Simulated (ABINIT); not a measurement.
B2W:

```
W B
1.0
     3.02000    0.00000    0.00000
    -1.51000    2.61540    0.00000
     0.00000    0.00000    3.05000
W B
1 2
Cartesian
  0.0000 0.0000 0.0000
  1.5100 0.8718 1.5250
  0.0000 1.7436 1.5250
```

| Item | Value |
| --- | --- |
| Program | ABINIT 10.8.3 (patched build) |
| Task | relaxation of cell and atoms |
| Functional | PBEsol |
| Potentials or basis | JTH PAW PBE v2.0 |
| Cutoff | 435 eV |
| k mesh | 10 × 10 × 9 |
| Occupations | fermi-dirac, width 0.05 eV |
| Spin | no spin polarisation |

At the start: pressure 31.3 GPa; volume 8.03 Å³/atom.

How do energy, volume and symmetry change on relaxing?

Over 8 steps the energy falls by 79.8 meV/atom and the volume is 8.70 Å³/atom (+8.4 %); space group P6/mmm (No. 191, to 0.05 Å).

The path:
```csv
step,energy change (eV),largest force (eV/Å),pressure (GPa),volume (Å³)
1,0.0000,0.0000,31.34,24.09
2,-0.1892,0.0000,-5.57,26.47
3,-0.2067,0.0000,-1.16,26.13
4,-0.2213,0.0000,1.86,25.93
5,-0.2142,0.0000,7.07,25.65
6,-0.2385,0.0000,1.74,25.97
7,-0.2393,0.0000,0.91,26.04
8,-0.2395,0.0000,-0.01,26.11
```

Final structure:
```
W B
1.0
     3.01868    0.00000    0.00000
    -1.50934    2.61425    0.00000
     0.00000    0.00000    3.30868
W B
1 2
Direct
  0.00000 0.00000 0.00000
  0.66667 0.33333 0.50000
  0.33333 0.66667 0.50000
```

Caveat: the PAW data sets were made with another functional, which shifts forces and pressure a little; the atomic spheres overlap.

Timing: the PBEsol cell relaxation behind this (3 atoms in its input) took 2.7 min (wall time) on one thread of Arm Neoverse V1. Launch command: `abinit run.abi > log 2>&1`. The host was shared with other jobs.
